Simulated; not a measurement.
Runs of the program on Rb. The structure is cubic, space group Im-3m (No. 229). The conventional cell has a = 5.605 Å, b = 5.605 Å, c = 5.605 Å, α = 90.00°, β = 90.00°, γ = 90.00°.

```csv
task,level,potentials or basis,spin,fixed moment (μB),cell,cutoff (eV),smearing,scf convergence dr2 threshold,basis xc grid,moments locked,scf lower state search,basis error allowed,other keys,gap on the mesh (eV),pressure (GPa),moment (μB),relaxed volume (Å³/atom)
relaxation of cell and atoms,rPW86-PBE,all-electron PAW datasets made for the crystal,"collinear, random start",-,relaxed from: cell squeezed,-,gaussian 0.15 eV,1e-09,-,-,-,-,scf.convergence.dr2_threshold = 1e-09,none,0.0,0.00,(a)
band structure,revPBE+D4,"all-electron LAPW, point nuclei",off,-,cell stretched,41,gaussian 0.1 eV,-,3,-,-,0.001 eV/atom,basis.xc_grid = 3,-,-0.3,-,-
projected density of states,LDA,"all-electron LAPW, scalar-relativistic","collinear, ferromagnetic start, moments held on the sites",-,cell strained at random at fixed volume,60,gaussian 0.01 eV,-,-,"each atom's moment, at its start value",-,0.0005 eV/atom,-,-,-,0.99,-
relaxation of cell and atoms,r2SCAN,"all-electron LAPW, scalar-relativistic","collinear, ferromagnetic start",-,relaxed,-,fermi-dirac 0.1 eV,-,-,-,-,0.0005 eV/atom,-,-,0.0,0.00,94.32
electron localisation function,SVWN5,all-electron PAW datasets made for the crystal,off,-,cell strained at random,180,cold 0.1 eV,-,-,-,light,-,scf.occupations.method = cold; scf.occupations.width = 0.1; …,none,-0.4,-,-
band structure,PBEsol,"all-electron LAPW, scalar-relativistic","collinear, ferromagnetic start",1.0,cell strained at random at fixed volume,48,fermi-dirac 0.15 eV,-,-,-,-,0.002 eV/atom,-,-,0.2,-,-
```

Alike in all rows: k mesh 7 × 7 × 7.

Question: Fill in the values left out.

Answer: (a) 88.17.

Caveats: the starting moments weren't kept (some runs); the program listed the state as in doubt (some runs); pairwise dispersion overbinds metals, which lowers pressure and volume (some runs); the basis missed its error target (some runs); the SCF stop doesn't bound the stress (some runs); each atom's moment is held at its typed value, so this isn't a free magnetic state (some runs); the total moment is fixed, so each spin has its own Fermi level (some runs).

A k mesh can miss the band edges, and the runs leave out spin-orbit coupling on Rb.

A gap of «none» marks a metal or a gap under the smearing width.

The runs don't all hold the same shells in valence.

Runs at the PBE level aren't shown here.

Run times: 6 timed runs behind this took 1.4 to 57 s of wall time each (median 15 s), on one thread of Arm Neoverse V1. For example: revPBE+D4 band structure, 1.4 s; rPW86-PBE cell relaxation, 15 s; PBEsol band structure, 16 s; r2SCAN cell relaxation, 18 s. Launch command: `dft run input.yaml --threads 1 --pin off --max-ram 2560MiB --backend cpu --events-out ev --progress --plain --runs-dir out`. This isn't a like-for-like benchmark. The hosts were shared, so the times are rough. The program was a development build.
